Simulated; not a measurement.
# MnSe (Fm-3m): a series of runs

The runs below take MnSe through band structure, with LDA, LDA+U.

All numbers are computed with an electronic-structure code; they aren't measurements. Logs are shortened: lines on timing, memory, paths and dates and some standing lists are left out, and cuts for length are marked.

### 1 The crystal as given

Symmetry: Fm-3m, No. 225, cubic system. The conventional cell has a = 5.469 Å, b = 5.469 Å, c = 5.469 Å, α = 90.00°, β = 90.00°, γ = 90.00°. Se (site symmetry m-3m) is surrounded by 6 Mn at 2.73 Å. Around Mn (site symmetry m-3m) lie 6 Se at 2.73 Å.

The cell is a database's computed one.

### 2 Band structure, LDA, collinear spin, ferromagnetic start

The input, input.yaml:

```yaml
crystal:
  lattice:
    - [0.0, 2.7342916492, 2.7342916492]
    - [2.7342916492, 0.0, 2.7342916492]
    - [2.7342916492, 2.7342916492, 0.0]
  atoms:
    - { symbol: Se, position: [0.5, 0.5, 0.5] }
    - { symbol: Mn, position: [0.0, 0.0, 0.0], spin: 4.0 }
hamiltonian:
  xc: lda
  pseudopotentials: { kind: paw }
magnetization:
  spin_polarized: true
kpoints:
  mp_grid: { grid: [8, 8, 8] }
  band_path:
    path:
      - [[0.0, 0.0, 0.0], [0.5, 0.0, 0.5], [0.5, 0.25, 0.75], [0.375, 0.375, 0.75], [0.0, 0.0, 0.0], [0.5, 0.5, 0.5], [0.625, 0.25, 0.625], [0.5, 0.25, 0.75], [0.5, 0.5, 0.5], [0.375, 0.375, 0.75]]
      - [[0.625, 0.25, 0.625], [0.5, 0.0, 0.5]]
    npoints: 14
scf:
  occupations: { method: fermi_dirac, width: 0.05 }
  n_extra_bands: 6
output:
  forces: true
  stress: true
  eigenvalues: true
  fatbands: true
```

Potentials or basis: built-in PAW.

Run with:

```
$ dft run input.yaml --threads 2 --pin off --max-ram 5632MiB --backend cpu --events-out ev --progress --plain --runs-dir out
```

Standard output:

```text
Warning: RAYON_NUM_THREADS=2 ignored (pool sized by the plan → 2); use --threads N
scf.n_extra_bands = 6 over 16 filled bands (N_el = 31.0): the run solves 22 bands
Engine: dft, aarch64-unknown-linux-gnu
Pseudopotentials: kind: paw
Pseudopotential: Se, paw, valence charge 16, recommended cutoff 420 eV (normal), Se.paw
Pseudopotential: Mn, paw, valence charge 15, recommended cutoff 420 eV (normal), Mn.paw
Functional definition: SPW92
  exchange = slater_x
  correlation = pw_c
Crystal: 2 atoms, lattice volume = 40.885 Å³
Basis set: ecut = 420 eV, 821 PW (Γ)
Bands: 22, of which v1, the nominal top of the filled ones, is band 16 counted from 1 (15 counted from 0)
Symmetry: 48 space group operations
Space group: Fm-3m (ITA 225), of the structure as read, at distance tolerance 3.4e-5 Å
Magnetic group: BNS 225.116 (UNI 1618), of the structure as read, at distance tolerance 3.4e-5 Å
k-points: 29 of 512
Non-local potential: Se, projectors of the file, l = 0: 2, l = 1: 2, l = 2: 3, l = 3: 1
Non-local potential: Mn, projectors of the file, l = 0: 3, l = 1: 2, l = 2: 3, l = 3: 1
PAW form: soft (Blöchl's): semilocal exchange-correlation on the pseudo side does not see the compensation charge
PAW frozen core: Se, regenerated for the run's functional, and the local potential with it (the file was generated under x = pbe(κ = 0.804, μ = 0.2195149727645171), c = pbe(β = 0.06672455060314922))
PAW frozen core: Mn, regenerated for the run's functional, and the local potential with it (the file was generated under x = pbe(κ = 0.804, μ = 0.2195149727645171), c = pbe(β = 0.06672455060314922))
PAW one-centre angular grid: Se, 590 points (default); XC on 64 Gauss nodes
PAW one-centre angular grid: Mn, 590 points (default); XC on 64 Gauss nodes
Initial density: superposition of atomic densities (chi_scale 0.1, normalization cell, long waves kept (reshape's long-wave potential 0.00 eV rms))
Starting moments: Σ|m| = 4 μB on 1 of 2 sites
Initial wavefunctions: pseudopotential atomic-orbital guess
Functional: x = slater, c = lda
SCF iter   1: F=—  HF=-9224.998526 eV  |F-HF|=—  |Δ(HF+E_count)|=         —  Δρ=8.82e-2 (↑8.82e-2 ↓6.25e-2)  dr2=1.04e1  dr2_m=8.13e-2  M=3.932 μB ∫|m|=3.940 μB  β_m=0.30  ethr=3.10e-3  ⟨swp⟩=5.1  Hψ=5223  notcnv=0
Mixer restart at iter 1: flushing history
preconditioner: auto → Kerker (q_TF=auto, 2.605 Å⁻¹)  [metal: Δε(μ)=0.035 eV  Ē_g=8.682 eV  σ=0.050 eV  W_gap=0.17  n_scr=14 (ndim 8)  ℏωp=20.9 eV  f_vac=0.000  D(μ)=3.43/eV (n_scr^D=50)]
spin=Collinear: Kerker preconditioning applied to the charge; magnetization (m = ρ↑ − ρ↓) channel mixes plain (no charge-response kernel on spin).
SCF iter   2: F=—  HF=-9224.731747 eV  |F-HF|=—  |Δ(HF+E_count)|=   2.67e-1  Δρ=4.42e-2 (↑4.42e-2 ↓1.81e-2)  dr2=2.00e0  dr2_m=1.24e-1  M=4.319 μB ∫|m|=4.322 μB  β_m=0.39  ethr=3.10e-3  ⟨swp⟩=3.0  Hψ=3164  notcnv=0  defer=15
SCF iter   3: F=—  HF=-9224.560296 eV  |F-HF|=—  |Δ(HF+E_count)|=   1.71e-1  Δρ=1.93e-2 (↑1.93e-2 ↓1.31e-2)  dr2=3.05e-1  dr2_m=5.50e-2  M=4.522 μB ∫|m|=4.527 μB  β_m=0.60  ethr=3.10e-3  ⟨swp⟩=2.2  Hψ=2009  notcnv=0  defer=16
SCF iter   4: F=—  HF=-9224.427600 eV  |F-HF|=—  |Δ(HF+E_count)|=   1.33e-1  Δρ=7.86e-3 (↑5.25e-3 ↓7.86e-3)  dr2=4.05e-2  dr2_m=1.34e-3  M=4.647 μB ∫|m|=4.653 μB  β_m=0.80  ethr=9.83e-4  ⟨swp⟩=2.8  Hψ=2330  notcnv=0  defer=18
SCF iter   5: F=—  HF=-9224.450252 eV  |F-HF|=—  |Δ(HF+E_count)|=   2.27e-2  Δρ=3.14e-3 (↑2.22e-3 ↓3.14e-3)  dr2=2.15e-3  dr2_m=2.43e-3  M=4.656 μB ∫|m|=4.661 μB  β_m=0.88  ethr=1.31e-4  ⟨swp⟩=2.6  Hψ=2168  notcnv=0  defer=21
SCF iter   6: F=—  HF=-9224.449969 eV  |F-HF|=—  |Δ(HF+E_count)|=   2.83e-4  Δρ=6.85e-4 (↑5.33e-4 ↓6.85e-4)  dr2=6.17e-4  dr2_m=4.98e-6  M=4.657 μB ∫|m|=4.661 μB  β_m=0.82  ethr=6.95e-6  ⟨swp⟩=2.0  Hψ=2254  notcnv=0  defer=21
SCF iter   7: F=—  HF=-9224.449567 eV  |F-HF|=—  |Δ(HF+E_count)|=   4.02e-4  Δρ=2.34e-4 (↑1.53e-4 ↓2.34e-4)  dr2=7.90e-5  dr2_m=4.45e-6  M=4.656 μB ∫|m|=4.661 μB  β_m=0.80  ethr=1.99e-6  ⟨swp⟩=2.0  Hψ=2130  notcnv=0  defer=21
SCF iter   8: F=—  HF=-9224.449545 eV  |F-HF|=—  |Δ(HF+E_count)|=   2.21e-5  Δρ=1.08e-4 (↑1.01e-4 ↓1.08e-4)  dr2=8.40e-6  dr2_m=2.62e-6  M=4.656 μB ∫|m|=4.661 μB  β_m=0.90  ethr=2.55e-7  ⟨swp⟩=2.0  Hψ=1991  notcnv=0  defer=21
SCF iter   9: F=—  HF=-9224.449546 eV  |F-HF|=—  |Δ(HF+E_count)|=   1.17e-6  Δρ=9.06e-5 (↑6.72e-5 ↓9.06e-5)  dr2=8.94e-7  dr2_m=2.22e-6  M=4.656 μB ∫|m|=4.661 μB  β_m=0.87  ethr=2.71e-8  ⟨swp⟩=2.0  Hψ=1589  notcnv=0  defer=21
SCF iter  10: F=—  HF=-9224.449546 eV  |F-HF|=—  |Δ(HF+E_count)|=   1.89e-7  Δρ=2.59e-5 (↑1.50e-5 ↓2.59e-5)  dr2=1.44e-7  dr2_m=1.47e-7  M=4.656 μB ∫|m|=4.661 μB  β_m=0.94  ethr=2.88e-9  ⟨swp⟩=1.5  Hψ=1439  notcnv=0  defer=21
SCF iter  11: F=—  HF=-9224.449546 eV  |F-HF|=—  |Δ(HF+E_count)|=   1.91e-8  Δρ=3.26e-6 (↑1.67e-6 ↓3.26e-6)  dr2=4.26e-9  dr2_m=1.85e-9  M=4.656 μB ∫|m|=4.661 μB  β_m=0.97  ethr=4.65e-10  ⟨swp⟩=1.7  Hψ=1510  notcnv=0  defer=21
SCF iter  12: F=-9224.449546 eV  HF=-9224.449546 eV  |F-HF|=3.46e-11  |Δ(HF+E_count)|=  8.57e-10  Δρ=2.86e-7 (↑2.86e-7 ↓2.69e-7)  dr2=8.16e-11  dr2_m=2.69e-12  M=4.656 μB ∫|m|=4.661 μB  ethr=1.38e-11  ⟨swp⟩=3.4  Hψ=3952  notcnv=0
SCF 1 converged in 12 iterations: F = -9224.449546 eV  dr2 = 8.16e-11
NSCF: frozen V_eff on 142 k-points
SCF converged after 12 iterations
Magnetization: 4.6557 μB (17.8278 up, 13.1722 down)
Absolute magnetization: 4.6559 μB (∫|ρ↑−ρ↓|, with the PAW one-centre terms)
Spin contamination: 0.0347 ħ² per cell (⟨S²⟩ above its minimum at these occupations)
Per-site moments (μB) at R_I (Å): [(0.11694962680911879, 1.127895305295), (4.202717796730804, 1.127895305295)]
Free energy (F): -9224.449546 eV
Harris-Foulkes:  -9224.449546 eV  (|F-HF|=3.46e-11)
Internal energy: -9224.443429 eV  (E = F + TS)
E sigma→0 (E₀):  -9224.446487 eV
Entropy (-TS):   -0.006117 eV (-3.059 meV/atom)
Fermi energy:    10.496221 eV
--- Per-component energies (eV) ---
  E_band       = -663.528535
  E_kinetic    = 418.076417
  E_local      = -4448.078853  (includes V_loc(G=0)·N_el)
  E_nonlocal   = -332.832246
  E_hartree    = 2017.092050
  E_xc         = -212.978918
  E_vxc        = -239.246001  (∫ρ·V_xc dr)
  E_paw        = -3076.180611  (= ΣΔE_a)
  E_vpaw       = -95.631356  (= ΣTr[D̂ρ^β])
  E_aug_tail   = -0.000619  (compensation charges beyond the density's cutoff)
  E_ewald      = -3592.141964
  E_core_change = 2.601315  (= ΣΔE_core)
  E_smearing   = -0.006117  (= −TS)
  E_closure    = 0.000000  (closes the sum)
  Σ components = -9224.449546   (vs F -9224.449546, Δ=0.00e0)
--- Forces (eV/Å), atoms counted from 1 ---
  atom   1  Se    -0.00000000    -0.00000000    -0.00000000
  atom   2  Mn    -0.00000000    -0.00000000     0.00000000
  max |Σ_I F_I| component: 3.81e-30 eV/Å
--- Stress (GPa, compression-positive) ---
       -9.166216       0.000000      -0.000000
       -0.000000      -9.166216       0.000000
        0.000000      -0.000000      -9.166216
  P = ⅓ Tr σ = -9.1662 GPa (-91.662 kbar)
--- Band table (eV; the first three rows and the last of 58) ---
  k-point 0 ↑: bands = ["-70.6114", "-39.7150", "-39.7150", "-39.7150", "-37.5491", "-37.5491", "-37.5430", "-37.5430", "-37.5430", "-3.9251", "7.2955", "7.2955", "7.2955", "7.3611", "7.3611", "9.0800", "9.0800", "9.0800", "11.3947", "18.8500", "18.8500", "18.8500"]
  k-point 1 ↑: bands = ["-70.6114", "-39.7156", "-39.7152", "-39.7152", "-37.5489", "-37.5489", "-37.5429", "-37.5429", "-37.5429", "-3.7913", "6.9753", "7.0375", "7.0375", "7.3594", "7.3594", "8.2160", "9.4551", "9.4551", "12.5264", "17.6135", "18.5578", "18.5578"]
  k-point 2 ↑: bands = ["-70.6113", "-39.7171", "-39.7157", "-39.7157", "-37.5485", "-37.5485", "-37.5428", "-37.5428", "-37.5428", "-3.4335", "5.6446", "6.5291", "6.5291", "7.4930", "7.4930", "7.8965", "10.1336", "10.1336", "13.5292", "17.1073", "17.1477", "17.1477"]
  k-point 28 ↓: bands = ["-66.2540", "-37.5235", "-37.5230", "-37.5186", "-37.5186", "-37.5181", "-35.4714", "-35.4714", "-35.4691", "-2.3830", "6.1759", "6.1759", "6.6921", "11.2519", "11.2519", "11.3587", "11.6172", "11.6335", "15.6176", "17.3168", "18.2853", "18.2853"]
```

Wall time 7 s (2 threads of Arm Neoverse V1, shared host); peak memory 0.36 GiB.

What came out:

```
Free energy            : -9224.4495 eV
Pressure               : -9.2 GPa
Band gap on the k mesh : none (metal or under the smearing width)
Net moment             : 4.66 μB per cell
Absolute moment        : 4.66 μB per cell
Site moments           : Se +0.12; Mn +4.20 μB
```

Levels at the corners of the path, in eV from the Fermi level:
Spin up:
```tsv
point	band 14	band 15	band 16	band 17	band 18	band 19	band 20	band 21	band 22
Γ	-3.14	-3.14	-1.42	-1.42	-1.42	0.90	8.35	8.35	8.35
X	-3.11	-2.94	-2.68	-2.68	-2.34	0.26	5.11	10.18	11.00
W	-2.68	-2.58	-2.58	-2.48	-2.12	3.78	5.89	7.13	7.13
K	-2.98	-2.75	-2.51	-2.30	-1.33	1.98	6.09	8.44	8.56
Γ	-3.14	-3.14	-1.42	-1.42	-1.42	0.90	8.35	8.35	8.35
L	-2.80	-2.80	-2.49	0.47	0.47	2.50	5.00	5.00	7.67
U	-2.98	-2.75	-2.51	-2.30	-1.33	1.98	6.09	8.44	8.56
W	-2.68	-2.58	-2.58	-2.48	-2.12	3.78	5.89	7.13	7.13
L	-2.80	-2.80	-2.49	0.47	0.47	2.50	5.00	5.00	7.67
K	-2.98	-2.75	-2.51	-2.30	-1.33	1.98	6.09	8.44	8.56
U	-2.98	-2.75	-2.51	-2.30	-1.33	1.98	6.09	8.44	8.56
X	-3.11	-2.94	-2.68	-2.68	-2.34	0.26	5.11	10.18	11.00
```
Spin down:
```
point  band 10  band 11  band 12  band 13  band 14  band 15  band 16  band 17
    Γ   -14.16    -1.16    -1.16    -1.16     0.16     0.16     0.16     0.26
    X   -12.94    -5.12    -2.77    -2.77    -0.74     0.61     1.12     1.12
    W   -12.88    -4.32    -4.32    -3.80     0.76     0.76     0.86     1.12
    K   -12.91    -4.72    -4.40    -2.92     0.13     1.01     1.12     1.15
    Γ   -14.16    -1.16    -1.16    -1.16     0.16     0.16     0.16     0.26
    L   -13.10    -5.98    -2.90    -2.90     0.91     0.91     1.06     2.92
    U   -12.91    -4.72    -4.40    -2.92     0.13     1.01     1.12     1.15
    W   -12.88    -4.32    -4.32    -3.80     0.76     0.76     0.86     1.12
    L   -13.10    -5.98    -2.90    -2.90     0.91     0.91     1.06     2.92
    K   -12.91    -4.72    -4.40    -2.92     0.13     1.01     1.12     1.15
    U   -12.91    -4.72    -4.40    -2.92     0.13     1.01     1.12     1.15
    X   -12.94    -5.12    -2.77    -2.77    -0.74     0.61     1.12     1.12
```

Caveat: a cell with one magnetic atom can't hold antiferromagnetic order, which such compounds often take; semilocal functionals often make such compounds metallic where correlation or magnetic order opens a gap, which also shifts bond lengths; the PAW data sets come from PBE, with cores solved anew for the run's functional, which leaves a small shift of forces and pressure. With open d or f shells a metallic result of LDA can be an artefact of self-interaction; +U or a hybrid may open a gap.

(Part 1 of 2 ends here.)
